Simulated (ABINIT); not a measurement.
# HfN (Fm-3m) in ABINIT: notebook

Runs on HfN. Level: PBE. Tasks: relaxation of cell and atoms, single point.

Everything below comes from runs of ABINIT 10.8.3 (patched build). Logs are shortened: lines on timing, memory, paths and dates and some standing lists are left out, and cuts for length are marked. The log counts tension as positive stress, the text compression.

## (1) Starting point

It takes space group Fm-3m (No. 225, cubic). The conventional cell has a = 4.512 Å, b = 4.512 Å, c = 4.512 Å, α = 90.00°, β = 90.00°, γ = 90.00°. Hf (site symmetry m-3m) is surrounded by 6 N at 2.26 Å. Around N (site symmetry m-3m) lie 6 Hf at 2.26 Å.

## (2) Relaxation of cell and atoms, PBE

File run.abi:

```
# Pseudopotentials
pp_dirpath "./"
pseudos "Hf.upf, N.upf"

# Structure
acell 3*1.0 Angstrom
rprim
     0.0000000000     2.2560000000     2.2560000000
     2.2560000000     0.0000000000     2.2560000000
     2.2560000000     2.2560000000     0.0000000000
ntypat 2
znucl 72 7
natom 2
typat 1 2
chkprim 0
chksymtnons 0
tolsym 1.0e-6
xred
            0.0            0.0            0.0
            1/2            1/2            1/2

# Plane-wave basis
ecut 42.0
ecutsm 0.5

# k points
kptopt 1
ngkpt 8 8 8
nshiftk 1
shiftk 0.0 0.0 0.0

# Exchange and correlation
ixc 11

# Bands and occupations
nband 13
occopt 3
tsmear 0.05 eV

# SCF cycle
nstep 80
tolvrs 1.0e-12

# Output
iomode 3
prteig 0
prtebands 0
prtwf 0
prtden 0

# Relaxation
ionmov 2
optcell 2
ntime 50
tolmxf 2.0e-5
dilatmx 1.08
```

Potentials or basis: PseudoDojo NC SR PBE v0.4.1 standard.

Command:

```sh
abinit run.abi > log 2>&1
```

run.abo:

```text
.Version 10.8.3 of ABINIT
 Symmetries : space group Fm -3 m (#225); Bravais cF (face-center cubic)
================================================================================
 Values of the parameters that define the memory need of the present run
     intxc =       0    ionmov =       2      iscf =       7    lmnmax =       8
     lnmax =       8     mgfft =      40  mpssoang =       4    mqgrid =    3001
     natom =       2  nloc_mem =       1    nspden =       1   nspinor =       1
    nsppol =       1      nsym =      48    n1xccc =    2501    ntypat =       2
    occopt =       3   xclevel =       2
       mpw =        2573          nfft =       64000          nkpt =          29
================================================================================
================================================================================

--------------------------------------------------------------------------------
------------- Echo of variables that govern the present computation ------------
--------------------------------------------------------------------------------
 -outvars: echo values of preprocessed input variables --------
            acell      1.8897261259E+00  1.8897261259E+00  1.8897261259E+00 Bohr
              amu      1.78490000E+02  1.40067400E+01
          chkprim           0
      chksymtnons           0
          dilatmx      1.08000000E+00
             ecut      4.20000000E+01 Hartree
           ecutsm      5.00000000E-01 Hartree
           ionmov           2
              ixc          11
         kptrlatt        8    0    0      0    8    0      0    0    8
          kptrlen      4.82328526E+01
            natom           2
            nband          13
            ngfft          40      40      40
             nkpt          29
            nstep          80
             nsym          48
            ntime          50
           ntypat           2
           occopt           3
          optcell           2
           prtden           0
        prtebands           0
           prteig           0
            prtwf           0
            rprim      0.0000000000E+00  2.2560000000E+00  2.2560000000E+00
                       2.2560000000E+00  0.0000000000E+00  2.2560000000E+00
                       2.2560000000E+00  2.2560000000E+00  0.0000000000E+00
          spgroup         225
           tolmxf      2.00000000E-05
           tolsym      1.00000000E-06
           tolvrs      1.00000000E-12
           tsmear      1.83746611E-03 Hartree
            typat      1  2
           xangst      0.0000000000E+00  0.0000000000E+00  0.0000000000E+00
                       2.2560000000E+00  2.2560000000E+00  2.2560000000E+00
            xcart      0.0000000000E+00  0.0000000000E+00  0.0000000000E+00
                       4.2632221400E+00  4.2632221400E+00  4.2632221400E+00
             xred      0.0000000000E+00  0.0000000000E+00  0.0000000000E+00
                       5.0000000000E-01  5.0000000000E-01  5.0000000000E-01
            znucl       72.00000    7.00000

================================================================================

 chkinp: Checking input parameters for consistency.

================================================================================
== DATASET  1 ==================================================================

--- !DatasetInfo
iteration_state: {dtset: 1, }
dimensions: {natom: 2, nkpt: 29, mband: 13, nsppol: 1, nspinor: 1, nspden: 1, mpw: 2573, }
cutoff_energies: {ecut:  42.0, pawecutdg:  -1.0, }
electrons: {nelect:   1.70000000E+01, charge:   0.00000000E+00, occopt:   3.00000000E+00, tsmear:   1.83746611E-03, }
meta: {optdriver: 0, ionmov: 2, optcell: 2, iscf: 7, paral_kgb: 0, }
...

 Exchange-correlation functional for the present dataset will be:
  GGA: Perdew-Burke-Ernzerhof functional - ixc=11
  J.P.Perdew, K.Burke, M.Ernzerhof, PRL 77, 3865 (1996)

 Real(R)+Recip(G) space primitive vectors, cartesian coordinates (Bohr,Bohr^-1):
 R(1)=  0.0000000  4.2632221  4.2632221  G(1)= -0.1172822  0.1172822  0.1172822
 R(2)=  4.2632221  0.0000000  4.2632221  G(2)=  0.1172822 -0.1172822  0.1172822
 R(3)=  4.2632221  4.2632221  0.0000000  G(3)=  0.1172822  0.1172822 -0.1172822
 Unit cell volume ucvol=  1.5496866E+02 bohr^3
 Angles (23,13,12)=  6.00000000E+01  6.00000000E+01  6.00000000E+01 degrees

 getcut: wavevector=  0.0000  0.0000  0.0000  ngfft=  40  40  40
         ecut(hartree)=     48.989   => boxcut(ratio)=   2.10569

--- Pseudopotential description ------------------------------------------------
- pspini: atom type   1  psp file is ./Hf.upf
  72.00000  12.00000  171031                  znucl, zion, pspdat
12 -101130 3 -1 1656                          pspcod,pspxc,lmax,lloc,mmax
     nproj     2     2     2     2

- pspini: atom type   2  psp file is ./N.upf
   7.00000   5.00000  171031                  znucl, zion, pspdat
12 -101130 1 -1 1058                          pspcod,pspxc,lmax,lloc,mmax
     nproj     2     2     0     0

   4.61619210E+02                                ecore*ucvol(ha*bohr**3)
--------------------------------------------------------------------------------

================================================================================

=== [ionmov= 2] Broyden-Fletcher-Goldfarb-Shanno method (forces)
================================================================================

--- Iteration: ( 1/50) Internal Cycle: (1/1)
--------------------------------------------------------------------------------

---SELF-CONSISTENT-FIELD CONVERGENCE--------------------------------------------

--- !BeginCycle
iteration_state: {dtset: 1, itime: 1, icycle: 1, }
solver: {iscf: 7, nstep: 80, nline: 4, wfoptalg: 0, }
tolerances: {tolvrs: 1.00E-12, }
...

     iter   Etot(hartree)      deltaE(h)  residm     vres2
 ETOT  1  -66.732455263962    -6.673E+01 1.406E-01 1.123E+03
 ETOT  2  -66.617817022067     1.146E-01 1.395E-02 1.939E+03
 ETOT  3  -66.909537848877    -2.917E-01 1.353E-02 9.759E+00
 ETOT  4  -66.911371453389    -1.834E-03 7.322E-03 2.640E-01
 ETOT  5  -66.911415661999    -4.421E-05 1.109E-03 6.237E-03
 ETOT  6  -66.911416893782    -1.232E-06 3.274E-03 1.795E-04
 ETOT  7  -66.911416906758    -1.298E-08 2.641E-04 1.153E-05
 ETOT  8  -66.911416908955    -2.197E-09 6.397E-04 8.756E-08
 ETOT  9  -66.911416908966    -1.086E-11 1.091E-04 3.309E-10
 ETOT 10  -66.911416908965     9.805E-13 2.990E-04 1.559E-11
 ETOT 11  -66.911416908967    -2.032E-12 8.871E-05 6.426E-13
[... 338 lines left out ...]
 Gradient of E wrt nuclear positions in reduced coordinates (gred)
  0.00000000000000E+00  0.00000000000000E+00  0.00000000000000E+00
  0.00000000000000E+00  0.00000000000000E+00  0.00000000000000E+00
 Scale of Primitive Cell (acell) [bohr]
  6.07376720348309E+00  6.07376720348309E+00  6.07376720348309E+00
 Real space primitive translations (rprimd) [bohr]
  0.00000000000000E+00  4.29480197693134E+00  4.29480197693134E+00
  4.29480197693134E+00  0.00000000000000E+00  4.29480197693134E+00
  4.29480197693134E+00  4.29480197693134E+00  0.00000000000000E+00
 Unitary Cell Volume (ucvol) [Bohr^3]=  1.58438028141518E+02
 Angles (23,13,12)= [degrees]
  6.00000000000000E+01  6.00000000000000E+01  6.00000000000000E+01
 Lengths [Bohr]
  6.07376720348309E+00  6.07376720348309E+00  6.07376720348309E+00
 Stress tensor in cartesian coordinates (strten) [Ha/bohr^3]
 -3.92414708366706E-09  0.00000000000000E+00  0.00000000000000E+00
  0.00000000000000E+00 -3.92414708713651E-09  0.00000000000000E+00
  0.00000000000000E+00  0.00000000000000E+00 -3.92414708713651E-09
 Total energy (etotal) [Ha]= -6.69117738608324E+01

 Difference of energy with previous step (new-old):
           Absolute (Ha)=-6.61171E-09
           Relative     =-9.88124E-11

 At Broyd/MD step   4, gradients are converged :
  max grad (force/stress) = 3.9241E-07 < tolmxf= 2.0000E-05 ha/bohr (free atoms)

================================================================================

 ----iterations are completed or convergence reached----

 Mean square residual over all n,k,spin=   10.446E-13; max=  39.145E-11
 reduced coordinates (array xred) for    2 atoms
       0.000000000000      0.000000000000      0.000000000000
       0.500000000000      0.500000000000      0.500000000000
 rms dE/dt=  0.0000E+00; max dE/dt=  0.0000E+00; dE/dt below (all hartree)
    1       0.000000000000      0.000000000000      0.000000000000
    2       0.000000000000      0.000000000000      0.000000000000

 cartesian coordinates (angstrom) at end:
    1      0.00000000000000     0.00000000000000     0.00000000000000
    2      2.27271132999138     2.27271132999138     2.27271132999139

 cartesian forces (hartree/bohr) at end:
    1     -0.00000000000000    -0.00000000000000    -0.00000000000000
    2     -0.00000000000000    -0.00000000000000    -0.00000000000000
 frms,max,avg= 0.0000000E+00 0.0000000E+00   0.000E+00  0.000E+00  0.000E+00 h/b

 cartesian forces (eV/Angstrom) at end:
    1     -0.00000000000000    -0.00000000000000    -0.00000000000000
    2     -0.00000000000000    -0.00000000000000    -0.00000000000000
 frms,max,avg= 0.0000000E+00 0.0000000E+00   0.000E+00  0.000E+00  0.000E+00 e/A
 length scales=  6.073767203483  6.073767203483  6.073767203483 bohr
              =  3.214099186233  3.214099186233  3.214099186233 angstroms
 Fermi (or HOMO) energy (hartree) =   0.50575   Average Vxc (hartree)=  -0.48082
 Eigenvalues (hartree) for nkpt=  29  k points:
 kpt#   1, nband= 13, wtk=  0.00195, kpt=  0.0000  0.0000  0.0000 (reduced coord)
  -1.80315   -0.64130   -0.64130   -0.64130   -0.13365    0.39561    0.39561    0.39561
   0.49331    0.49331    0.49331    0.56438    0.57666
      occupation numbers for kpt#   1
   2.00000    2.00000    2.00000    2.00000    2.00000    2.00000    2.00000    2.00000
   1.99771    1.99771    1.99771    0.00000    0.00000
 prteigrs : prtvol=0 or 1, do not print more k-points.

--- !EnergyTerms
iteration_state     : {dtset: 1, itime: 4, icycle: 1, }
comment             : Components of total free energy in Hartree
kinetic             :  2.16424374976786E+01
hartree             :  6.90425933771225E+00
xc                  : -1.74048569042992E+01
Ewald energy        : -5.27154477418996E+01
psp_core            :  2.91356321334433E+00
local_psp           : -3.00119403662103E+01
non_local_psp       :  1.76046087213741E+00
internal            : -6.69115240915365E+01
'-kT*entropy'       : -2.49769295931890E-04
total_energy        : -6.69117738608324E+01
total_energy_eV     : -1.82076212293085E+03
band_energy         : -5.44064456626253E+00
...

 Cartesian components of stress tensor (hartree/bohr^3)
  sigma(1 1)= -3.92414708E-09  sigma(3 2)=  0.00000000E+00
  sigma(2 2)= -3.92414709E-09  sigma(3 1)=  0.00000000E+00
  sigma(3 3)= -3.92414709E-09  sigma(2 1)=  0.00000000E+00

-Cartesian components of stress tensor (GPa)         [Pressure=  1.1545E-04 GPa]
- sigma(1 1)= -1.15452393E-04  sigma(3 2)=  0.00000000E+00
- sigma(2 2)= -1.15452393E-04  sigma(3 1)=  0.00000000E+00
- sigma(3 3)= -1.15452393E-04  sigma(2 1)=  0.00000000E+00

== END DATASET(S) ==============================================================
================================================================================

 -outvars: echo values of variables after computation  --------
            acell      6.0737672035E+00  6.0737672035E+00  6.0737672035E+00 Bohr
           etotal     -6.6911773861E+01
            fcart     -0.0000000000E+00 -0.0000000000E+00 -0.0000000000E+00
                      -0.0000000000E+00 -0.0000000000E+00 -0.0000000000E+00
            rprim      0.0000000000E+00  7.0710678119E-01  7.0710678119E-01
                       7.0710678119E-01  0.0000000000E+00  7.0710678119E-01
                       7.0710678119E-01  7.0710678119E-01  0.0000000000E+00
           strten     -3.9241470837E-09 -3.9241470871E-09 -3.9241470871E-09
                       0.0000000000E+00  0.0000000000E+00  0.0000000000E+00
           xangst      0.0000000000E+00  0.0000000000E+00  0.0000000000E+00
                       2.2727113300E+00  2.2727113300E+00  2.2727113300E+00
             xred      0.0000000000E+00  0.0000000000E+00  0.0000000000E+00
                       5.0000000000E-01  5.0000000000E-01  5.0000000000E-01
 Calculation completed.
```

It took 72 s on 1 thread of Intel Xeon 6975P-C (Granite Rapids), shared host; peak memory 0.08 GiB.

What came out:

```yaml
Free_energy: -1820.7621 eV
Relaxed_volume: 11.74 Å³/atom
Relaxed_cell: a = 3.214 Å, b = 3.214 Å, c = 3.214 Å, α = 60.00°, β = 60.00°, γ = 60.00°
Space_group_after_relaxing_to_0.05_Å: Fm-3m (No. 225)
Energy_gained_by_relaxing: 4.9 meV/atom
Ionic_steps: 4
Pressure_after_relaxing: 0.0 GPa
Band_gap_on_the_k_mesh: none (metal or under the smearing width)
```

The path:
```csv
step,energy change (eV),largest force (eV/Å),pressure (GPa),volume (Å³)
1,0.0000,0.0000,6.17,22.96
2,-0.0095,0.0000,0.89,23.40
3,-0.0097,0.0000,0.03,23.48
4,-0.0097,0.0000,0.00,23.48
```

Final structure:
```
CELL_PARAMETERS angstrom
0.00000 2.27271 2.27271
2.27271 0.00000 2.27271
2.27271 2.27271 0.00000
ATOMIC_POSITIONS crystal
Hf 0.00000 0.00000 0.00000
N 0.50000 0.50000 0.50000
```

## (3) Single point, PBE (cell relaxed)

File run.abi:

```
# Pseudopotentials
pp_dirpath "./"
pseudos "Hf.upf, N.upf"

# Structure
acell 3.2140991862 3.2140991862 3.2140991862 Angstrom
rprim
     0.0000000000     0.7071067812     0.7071067812
     0.7071067812     0.0000000000     0.7071067812
     0.7071067812     0.7071067812     0.0000000000
ntypat 2
znucl 72 7
natom 2
typat 1 2
xred
     0.0000000000     0.0000000000     0.0000000000
     0.5000000000     0.5000000000     0.5000000000
chkprim 0
chksymtnons 0
tolsym 1.0e-6

# Plane-wave basis
ecut 42.0

# k points
kptopt 1
ngkpt 8 8 8
nshiftk 1
shiftk 0.0 0.0 0.0

# Exchange and correlation
ixc 11

# Bands and occupations
nband 13
occopt 3
tsmear 0.05 eV

# SCF cycle
nstep 100
tolvrs 1.0e-10

# Output
iomode 3
prtwf 0
prteig 0
prtebands 0
enunit 2
prtden 1
prtvha 1
prtvclmb 1
prtpot 1
prtelf 1
```

Potentials or basis: PseudoDojo NC SR PBE v0.4.1 standard.

Command:

```sh
abinit run.abi > log 2>&1
```

Run time: 15 s. Hardware: 1 thread of Intel Xeon 6975P-C (Granite Rapids), shared host; peak memory 0.07 GiB.

The run converged. Its results:

| Item | Value |
| --- | --- |
| Free energy | -1820.7621 eV |
| Pressure | 0.0 GPa |
| Band gap on the k mesh | none (metal or under the smearing width) |
| Valence electrons inside the program's atomic spheres | Hf 8.46; N 5.24 |

Levels at points of the mesh, in eV from the Fermi level:
```
           k point  band 5  band 6  band 7  band 8  band 9  band 10  band 11  band 12  band 13
(0.00, 0.00, 0.00)  -17.40   -3.00   -3.00   -3.00   -0.34    -0.34    -0.34     1.64     1.93
(0.50, 0.00, 0.00)  -14.77   -8.80   -6.12   -6.12    3.17     3.60     3.60     4.33     8.60
(0.50, 0.50, 0.00)  -16.32   -5.44   -3.73   -3.69   -3.69     4.01     5.36     5.39     5.39
```
